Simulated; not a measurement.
## Al2O3: energy above lowest point against volume scale

Free energy against uniform scaling of the volume at fixed shape and fractions; periodic cell, basis, potentials, k mesh and filling as listed. The results are calculated, by an electronic-structure code.

The cell before it is scaled or strained (space group R3m, No. 160):
```
CELL_PARAMETERS angstrom
1.50080 0.86650 5.76670
-1.50080 0.86650 5.76670
0.00000 -1.73300 5.76670
ATOMIC_POSITIONS crystal
Al 0.80706 0.80706 0.80706
Al 0.30674 0.30674 0.30674
O 0.97183 0.97183 0.97183
O 0.41788 0.41788 0.41788
O 0.19349 0.19349 0.19349
```

Settings of every row: functional PBEsol; dispersion none; potentials PAW; wave cutoff 500 eV; density cutoff 2000 eV; k mesh 8x8x8; k shift 0x0x0; occupations fixed; smearing width 0 eV; spin none.

Limits: the cell comes from a prototype or a list of computed structures and needn't be the stable phase.

| row | volume scale | V (Å³/atom) | energy above lowest point (meV/atom) |
| --- | --- | --- | --- |
| 1 | 0.94 | 8.459 | 35.1 |
| 2 | 0.96 | 8.639 | ? |
| 3 | 0.98 | 8.819 | 5.9 |
| 4 | 1 | 8.999 | 0.3 |
| 5 | 1.02 | 9.179 | 0 |
| 6 | 1.04 | 9.359 | 4.5 |
| 7 | 1.06 | 9.539 | 13.2 |

Question: what energy above lowest point should row 2 give?

Worked fit of energy above lowest point. Take u = (V_r/V)^(2/3) − 1 with V_r = 9.089 Å³ an atom, which is twice the finite (Eulerian) strain; such expansions in the strain, on which the Birch-Murnaghan equation of state is built, carry the rest volume and the bulk modulus. The shown rows have u = 0.04905, 0.02031, 0.00666, -0.00655, -0.01933, -0.0317. Least squares give energy above lowest point = −0.46 + 22.3 × u + 14325 × u² meV/atom; a straight line predicts inner rows, each left out in turn, worse (root mean square 9.6 against 0.034 meV/atom). All shown rows lie on it to the printed digit. Its lowest point lies at u = -0.0008, or V = 9.1 Å³ an atom, and the curvature there gives the bulk modulus at fixed shape and fractions, B = (4/9)(1 + u)² E″(u)/V = 224 GPa. Letting shape and atoms relax would as a rule lower it, by much in layered, chain or molecular crystals. The withheld row has u = 0.03443, so the fit gives −0.46 + 22.3 × (0.03443) + 14325 × (0.03443)² = 17.3 meV/atom.

The calculation gave 17.3 meV/atom. The fit meets it to the printed digit.

Cost: 7 timed runs behind this (inputs of 5 atoms) needed 4.2 to 4.5 s of wall time each (median 4.3 s), on one thread of Arm Neoverse V2. The hosts were shared, so the times are rough. The program was a development build.
